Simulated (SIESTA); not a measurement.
The system is HgS.

```xyz
2
Lattice="0.0000 2.9259 2.9259 2.9259 0.0000 2.9259 2.9259 2.9259 0.0000" Properties=species:S:1:pos:R:3 pbc="T T T"
Hg    0.0000    0.0000    0.0000
S     4.3888    4.3888    4.3888
```

Measurements of this composition are mostly on another form, of space group No. 152.

Base run:

| Quantity | Value |
| --- | --- |
| Program | SIESTA 5.4.2 |
| Functional | PBE |
| Potentials or basis | SG15 1.2 (PBE files) or PseudoDojo by element |
| Basis | DZP (energy shift 0.003 Ry; two zetas on semicore shells) |
| Grid cutoff | 800 Ry |
| Energy shift | 0.003 Ry |
| k mesh | 8 × 8 × 8 |
| Occupations | fermi-dirac, width 0.05 eV |
| Spin | no spin polarisation |

Its results: band gap on the k mesh 1.41 eV, direct; pressure 4.1 GPa.

Q: After a change of settings the same cell gave: band gap on the k mesh none (metal or under the smearing width); pressure 4.7 GPa. Which change was it?
A. potentials or basis from SG15 1.2 (PBE files) or PseudoDojo by element to SPMS 1.0 (PBE files) or PseudoDojo by element
B. functional from PBE to AM05; potentials or basis from SG15 1.2 (PBE files) or PseudoDojo by element to PseudoDojo 0.4 standard (PBEsol files)
C. potentials or basis from SG15 1.2 (PBE files) or PseudoDojo by element to PseudoDojo 0.4 stringent (PBE files)

A: C.

Caveats: spin-orbit coupling is left out, which moves the levels of the heavy elements; the basis of atomic orbitals isn't converged, which shifts pressures, moduli and gaps; short orbitals over semicore shells can move pressures by several GPa (some runs).

Wall times with 2 atoms in the input: AM05 band structure, 23 s; PBE band structure (6 runs), 25 to 49 s each. They ran on one thread of AMD EPYC 7571 or Arm Neoverse V1. Launch command of the longest: `siesta < HgS.fdf > HgS.out 2>&1`. Each time covers all that its run computed. The hosts were shared, so the times are rough.
